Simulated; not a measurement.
# The polar optical mode of CsI at 22 GPa, worked through

Theory: DFT PBEsol, scalar-relativistic, plane waves, PAW. Settings: 420 eV plane-wave cutoff, Γ-centred 6×6×6 mesh, fixed occupations. No spin polarisation. Phonons by linear response, acoustic sum rule imposed.

The cell, relaxed at 22 GPa:
```
Cs I
1.0
     0.00000    3.19639    3.19639
     3.19639    0.00000    3.19639
     3.19639    3.19639    0.00000
Cs I
1 1
Direct
  0.00000 0.00000 0.00000
  0.50000 0.50000 0.50000
```

Spin–orbit coupling is left out, which matters for heavy elements. Other phases may be more stable at this pressure.

Linear response gives ν_TO = 157.4 cm⁻¹, Born charges ±1.236 e (positive on Cs) and ε∞ = 4.499. The primitive cell holds 65.314 Å³, and the masses are 132.905 and 126.904 amu.

Question: Find ν_LO and the static dielectric constant.

Answer: The long-wave field adds a restoring force: ω_LO² − ω_TO² = Z*²e²/(ε_vac ε∞ μV). In these units ν_LO² − ν_TO² = 4.92064×10⁷ Z*²/(μ V ε∞) cm⁻², with μ = m₁m₂/(m₁ + m₂) = 64.918 amu: 3944 cm⁻². So ν_LO = √(157.4² + 3944) = 169.5 cm⁻¹, and the run gives 169.5. Lyddane–Sachs–Teller then gives ε0 = ε∞ (ν_LO/ν_TO)² = 5.22, against 5.22 in the run (it forms both from the same three quantities, so the match checks the arithmetic only). Between ν_TO and ν_LO the dielectric function is negative and an undamped crystal reflects fully: a reststrahlen band from 59.0 to 63.5 μm.

Question: What do the Clausius–Mossotti polarisability and the Szigeti charge come to?

Answer: With the Lorentz local field, α = (3V/4π)(ε∞ − 1)/(ε∞ + 2) = 8.40 Å³ for the pair, and e_S = 3Z*/(ε∞ + 2) = 0.57 e. The Born charge includes the electrons' response to the dipole's own local field, and e_S takes that enhancement out. The Lorentz field assumes point-like polarisable ions, a poor picture once ε∞ is this large, since the electron clouds then overlap or are shared, so both numbers are formal here.

Question: How strongly does a slow electron couple to the LO mode?

Answer: For one isotropic parabolic band, Fröhlich's constant is α_F = (1/ε∞ − 1/ε0) √(m* Ry/ħω_LO), with Ry = 13.606 eV, ħω_LO = 21.0 meV and m* in free-electron masses: α_F = 0.0305 × 25.45 × √m* = 0.78 √m*. The band mass isn't part of this run; for m* = 0.1, 0.3 and 1 it gives 0.25, 0.43, 0.78. In weak coupling the polaron lies α_F ħω_LO below the band edge (9 meV at m* = 0.3) with a mass m*(1 + α_F/6); past α_F of about 5 or 6 that expansion fails. A semilocal functional's ε∞ tends to be too large, which taken alone lowers α_F.

This rock-salt form isn't the usual stable structure of the compound at low pressure.

The PBEsol phonon run behind this took 42 s on one thread (processor not recorded). The program was a development build.
